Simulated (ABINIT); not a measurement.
MnSe:

```xyz
2
Lattice="0.0000 2.7343 2.7343 2.7343 0.0000 2.7343 2.7343 2.7343 0.0000" Properties=species:S:1:pos:R:3 pbc="T T T"
Se    2.7343    2.7343    2.7343
Mn    0.0000    0.0000    0.0000
```

The cell is a database's computed one.

Base run:

```yaml
Program: ABINIT 10.8.3 (patched build)
Functional: HCTH407
Potentials_or_basis: JTH PAW PBE v2.0
Cutoff: 707 eV
k_mesh: 8 × 8 × 8
Occupations: fermi-dirac, width 0.05 eV
Spin: collinear spin, ferromagnetic start
Starting_moments: "[0.0, 4.0] μB"
```

Its results: band gap on the k mesh none (metal or under the smearing width); pressure 3.3 GPa; net moment 4.96 μB per cell; site moments Se +0.11; Mn +4.34 μB.

The run is repeated on the same cell with these changes: functional from HCTH407 to RPBE. What comes out?

Band gap on the k mesh none (metal or under the smearing width); pressure 0.4 GPa; net moment 4.75 μB per cell; site moments Se +0.09; Mn +4.17 μB.

Caveats: the PAW data sets were made with another functional, which shifts forces and pressure a little; a cell with one magnetic atom can't hold antiferromagnetic order, which such compounds often take; semilocal functionals often make such compounds metallic where correlation or magnetic order opens a gap, which also shifts bond lengths.

Wall time of the runs with 2 atoms in the input: RPBE band structure, 3.7 min; HCTH407 band structure, 5.3 min. They ran on one thread of Arm Neoverse V1. Launch command: `abinit run.abi > log 2>&1`. The times give a sense of scale, and aren't a controlled comparison. The hosts were shared, so the times are rough.
